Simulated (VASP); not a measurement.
# Os (Fm-3m) in VASP: notebook, part 2 of 2

VASP 6.6.1. The steps go on from the part before.

### 9 Elastic constants, r2SCAN

File POSCAR:

```
Os
1.0
    0.0000000000      1.9450000000      1.9450000000
    1.9450000000      0.0000000000      1.9450000000
    1.9450000000      1.9450000000      0.0000000000
Os
1
Direct
    0.0000000000      0.0000000000      0.0000000000
```

File INCAR.step1:

```
PREC = Accurate
ENCUT = 600
EDIFF = 1E-8
ISMEAR = 1
SIGMA = 0.1
LREAL = F
LASPH = T
NELM = 80
ALGO = Normal
ISIF = 3
LWAVE = F
LCHARG = F
METAGGA = R2SCAN
LMIXTAU = T
IBRION = 2
NSW = 40
EDIFFG = -0.002
```

File INCAR.step2:

```
PREC = Accurate
ENCUT = 600
EDIFF = 1E-8
ISMEAR = 1
SIGMA = 0.1
LREAL = F
LASPH = T
NELM = 80
ALGO = Normal
ISIF = 3
LWAVE = F
LCHARG = F
METAGGA = R2SCAN
LMIXTAU = T
IBRION = 6
NFREE = 2
POTIM = 0.015
NSW = 1
```

File KPOINTS:

```
regular mesh
0
Gamma
  9 9 9
```

Potentials or basis: VASP PAW PBE potentials, release 64 (Os).

Run with:

```
> cat potpaw_PBE.64/Os/POTCAR > POTCAR
> cp INCAR.step1 INCAR
> mpirun -np 1 vasp_std > vasp.out
> cp CONTCAR POSCAR
> cp INCAR.step2 INCAR
> mpirun -np 1 vasp_std > vasp.out
```

OUTCAR:

```text
PREC = Accurate
   ENCUT = 600
   EDIFF = 1E-8
   ISMEAR = 1
   LREAL = F
   LASPH = T
   NELM = 80
   ISIF = 3
   METAGGA = R2SCAN
   IBRION = 6
   NFREE = 2
   POTIM = 0.015
   NSW = 1

 ion  position               nearest neighbor table
   1  0.000  0.000  0.000-

  LATTYP: Found a face centered cubic cell.
 ALAT       =     3.8345666377

  Lattice vectors:

 A1 = (   0.0000000000,   1.9172833188,   1.9172833188)
 A2 = (   1.9172833188,   0.0000000000,   1.9172833188)
 A3 = (   1.9172833188,   1.9172833188,   0.0000000000)

Analysis of symmetry for initial positions (statically):
=====================================================================
 Subroutine PRICEL returns:
 Original cell was already a primitive cell.

 Routine SETGRP: Setting up the symmetry group for a
 face centered cubic supercell.
[... 669 lines left out ...]

 INTERNAL STRAIN TENSORS FROM DISPLACED ATOMS
 ============================================

 INTERNAL STRAIN TENSOR FOR ION    1 for displacements in x,y,z  (eV/Angst):
          X           Y           Z          XY          YZ          ZX
  --------------------------------------------------------------------------------
  x     0.00000     0.00000     0.00000     0.00000     0.00000     0.00000
  y     0.00000     0.00000     0.00000     0.00000     0.00000     0.00000
  z     0.00000     0.00000     0.00000     0.00000     0.00000     0.00000

 Eigenvectors and eigenvalues of the dynamical matrix
 ----------------------------------------------------

   1 f/i=    0.000000 THz     0.000000 2PiTHz    0.000000 cm-1     0.000000 meV
             X         Y         Z           dx          dy          dz
      0.000000  0.000000  0.000000     0.707107   -0.707107    0.000000

   2 f/i=    0.000000 THz     0.000000 2PiTHz    0.000000 cm-1     0.000000 meV
             X         Y         Z           dx          dy          dz
      0.000000  0.000000  0.000000    -0.707107   -0.707107    0.000000

   3 f/i=    0.000000 THz     0.000000 2PiTHz    0.000000 cm-1     0.000000 meV
             X         Y         Z           dx          dy          dz
      0.000000  0.000000  0.000000     0.000000    0.000000    1.000000

--------------------------------------------------------------------------------------------------------

 ELASTIC MODULI CONTR FROM IONIC RELAXATION (kBar)
 Direction    XX          YY          ZZ          XY          YZ          ZX
 --------------------------------------------------------------------------------
 XX           0.0000      0.0000      0.0000      0.0000      0.0000      0.0000
 YY           0.0000      0.0000      0.0000      0.0000      0.0000      0.0000
 ZZ           0.0000      0.0000      0.0000      0.0000      0.0000      0.0000
 XY           0.0000      0.0000      0.0000      0.0000      0.0000      0.0000
 YZ           0.0000      0.0000      0.0000      0.0000      0.0000      0.0000
 ZX           0.0000      0.0000      0.0000      0.0000      0.0000      0.0000
 --------------------------------------------------------------------------------

 TOTAL ELASTIC MODULI (kBar)
 Direction    XX          YY          ZZ          XY          YZ          ZX
 --------------------------------------------------------------------------------
 XX        7356.3628   2730.5521   2730.5521      0.0000      0.0000     -0.0000
 YY        2730.5521   7356.3628   2730.5521      0.0000      0.0000     -0.0000
 ZZ        2730.5521   2730.5521   7356.3628     -0.0000      0.0000     -0.0000
 XY           0.0000      0.0000     -0.0000   3711.2570     -0.0000      0.0000
 YZ           0.0000      0.0000      0.0000     -0.0000   3711.2570      0.0000
 ZX          -0.0000     -0.0000     -0.0000      0.0000      0.0000   3711.2570
 --------------------------------------------------------------------------------
```

OSZICAR.step1:

```text
N       E                     dE             d eps       ncg     rms          rms(c)
DAV:   1    -0.764106113044E+00   -0.76411E+00   -0.49843E+03   560   0.110E+03
DAV:   2    -0.530905176334E+02   -0.52326E+02   -0.50509E+02   600   0.242E+02
DAV:   3    -0.542693292878E+02   -0.11788E+01   -0.11776E+01   688   0.375E+01
[... 67 lines left out ...]
DAV:   5    -0.528660420851E+02    0.10274E-06   -0.12551E-07   608   0.345E-03    0.869E-04
DAV:   6    -0.528660423368E+02   -0.25164E-06   -0.63581E-08   696   0.258E-03    0.168E-04
DAV:   7    -0.528660422146E+02    0.12220E-06   -0.71606E-09   416   0.983E-04    0.217E-04
DAV:   8    -0.528660422420E+02   -0.27460E-07   -0.12931E-09   296   0.499E-04    0.348E-05
DAV:   9    -0.528660422424E+02   -0.34009E-09   -0.59924E-11   288   0.978E-05
   5 F= -.52866042E+02 E0= -.52866222E+02  d E =-.335747E-01
```

Run time: 11 min. Hardware: 1 thread of Intel Xeon Platinum 8488C (Sapphire Rapids), shared host; peak memory 0.19 GiB.

Results:

| Property | Result |
| --- | --- |
| Relaxed volume | 14.10 Å³/atom |
| Relaxed cell | a = 2.711 Å, b = 2.711 Å, c = 2.711 Å, α = 60.00°, β = 60.00°, γ = 60.00° |
| Space group after relaxing (to 0.05 Å) | Fm-3m (No. 225) |
| Elastic constants C11, C12, C44 | 736, 273, 371 GPa |
| Voigt bulk modulus | 427 GPa |

Step by step:
| step | energy change (eV) | largest force (eV/Å) | pressure (GPa) | volume (Å³) |
| --- | --- | --- | --- | --- |
| 1 | 0.0000 | 0.0000 | -16.57 | 14.72 |
| 2 | 0.7396 | 0.0000 | 123.95 | 11.71 |
| 3 | -0.0333 | 0.0000 | -1.53 | 14.15 |
| 4 | -0.0336 | 0.0000 | -0.39 | 14.11 |
| 5 | -0.0336 | 0.0000 | 0.00 | 14.10 |

Final structure:
```
Os
1.0
     0.00000    1.91728    1.91728
     1.91728    0.00000    1.91728
     1.91728    1.91728    0.00000
Os
1
Direct
  0.00000 0.00000 0.00000
```

Elastic tensor in Voigt notation (GPa, in the Cartesian axes of the cell as first typed):
```
736 273 273   0   0   0
273 736 273   0   0   0
273 273 736   0   0   0
  0   0   0 371   0   0
  0   0   0   0 371   0
  0   0   0   0   0 371
```

Clamped-ion elastic tensor (GPa):
```
736 273 273   0   0   0
273 736 273   0   0   0
273 273 736   0   0   0
  0   0   0 371   0   0
  0   0   0   0 371   0
  0   0   0   0   0 371
```

Caveat: the PAW data sets were made with another functional, which shifts forces and pressure a little.
